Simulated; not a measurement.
# LaSb under changes of volume

One of the cells (34.170 Å³/atom); the others are scaled copies at fixed shape and fractional positions:

```
La Sb
1.0
     0.00000    3.24500    3.24500
     3.24500    0.00000    3.24500
     3.24500    3.24500    0.00000
La Sb
1 1
Cartesian
  0.0000 0.0000 0.0000
  3.2450 3.2450 3.2450
```

```yaml
Program: an electronic-structure code
Functional: LDA
Potentials_or_basis: built-in PAW
Cutoff: "420 eV (not typed: the program's choice for these potentials)"
k_mesh: 7 × 7 × 7
Occupations: fermi-dirac, width 0.05 eV
Spin: no spin polarisation
```

| volume (Å³/atom) | energy over the lowest point (meV/atom) | pressure (GPa) |
| --- | --- | --- |
| 32.120 | ? | ? |
| 32.803 | 0.00 | 0.0 |
| 33.487 | 2.62 | -1.2 |
| 34.170 | 10.17 | -2.3 |
| 34.853 | 22.10 | -3.3 |
| 35.537 | 37.96 | -4.1 |
| 36.220 | 57.32 | -4.9 |

Question: What does the run at 32.120 Å³/atom give?

Answer: Energy over the lowest point 2.86 meV/atom; pressure 1.3 GPa.

Worked out: A Birch-Murnaghan fit of order 3 (a polynomial in V^(-2/3)) to the other rows has its minimum at 32.81 Å³/atom with B0 = V·E''(V) = 62 GPa and B' = 4.5. It gives 2.88 meV/atom at 32.120 Å³/atom, against the run's 2.86, and -dE/dV = 1.4 GPa, against 1.3.

Energies are extrapolated to zero smearing.

Caveats: the PAW data sets come from PBE, with cores solved anew for the run's functional, which leaves a small shift of forces and pressure.

Time and hardware: 7 timed runs behind this (LDA single point; inputs of 2 atoms) took 0.69 to 0.97 s of wall time each (median 0.81 s), on 2 threads of Intel Xeon 6975P-C (Granite Rapids). Launch command: `dft run input.yaml --threads 2 --pin off --max-ram 5632MiB --backend cpu --events-out ev --progress --plain --runs-dir out`. The hosts were shared, and the program was a development build.
